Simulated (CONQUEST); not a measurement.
The system is BaO.

```
Ba O
1.0
     3.88909    0.00000    0.00000
     0.00000    3.88909    0.00000
     0.00000    0.00000    5.50000
Ba O
2 2
Cartesian
  0.0000 0.0000 0.0000
  1.9445 1.9445 2.7500
  0.0000 0.0000 2.7500
  1.9445 1.9445 0.0000
```

| Property | Result |
| --- | --- |
| Program | CONQUEST 1.3 |
| Task | single point |
| Functional | PBE |
| Potentials or basis | PseudoDojo NC PBE, SZ, grid cutoff 150 Ha |
| k mesh | 7 × 7 × 5 |
| Occupations | fermi-dirac, width 0.05 eV |
| Spin | no spin polarisation |

On this cell: pressure 21.7 GPa; largest force zero by symmetry; band gap on the k mesh none (metal or under the smearing width).

The same run follows on a disturbed copy (atoms moved at random, drawn with an rms of 0.05 Å):

```
Ba O
1.0
     3.88909    0.00000    0.00000
     0.00000    3.88909    0.00000
     0.00000    0.00000    5.50000
Ba O
2 2
Direct
  0.00507 0.98866 0.99908
  0.50507 0.48866 0.49908
  0.00796 0.99855 0.50477
  0.50796 0.49855 0.00477
```

Question: What changes?

Answer: The energy (extrapolated to zero smearing) moves by +4.0 meV/atom; pressure 21.7 GPa; largest force 0.308 eV/Å; band gap on the k mesh none (metal or under the smearing width).

Forces on the atoms (eV/Å):
```
Ba   0.068  0.235  0.187
Ba   0.068  0.235  0.187
O   -0.085 -0.227 -0.168
O   -0.085 -0.227 -0.168
```

The forces don't sum to zero, so they hold noise of the program's grid.

Caveats: the atomic basis is small; the basis of atomic orbitals isn't converged, which shifts pressures, moduli and gaps; the box holds several primitive cells, so bands are folded and the points are those of the box's own zone (some runs); so large a pressure means that the cell lies far from this level's equilibrium, or that cutoff or potentials fall short (some runs).

Time and hardware: two timed runs behind this (PBE single point) took 24 s of wall time each, on one thread of Intel Xeon Platinum 8488C (Sapphire Rapids). Launch command: `OMP_NUM_THREADS=1 Conquest`. The hosts were shared, so the times are rough.
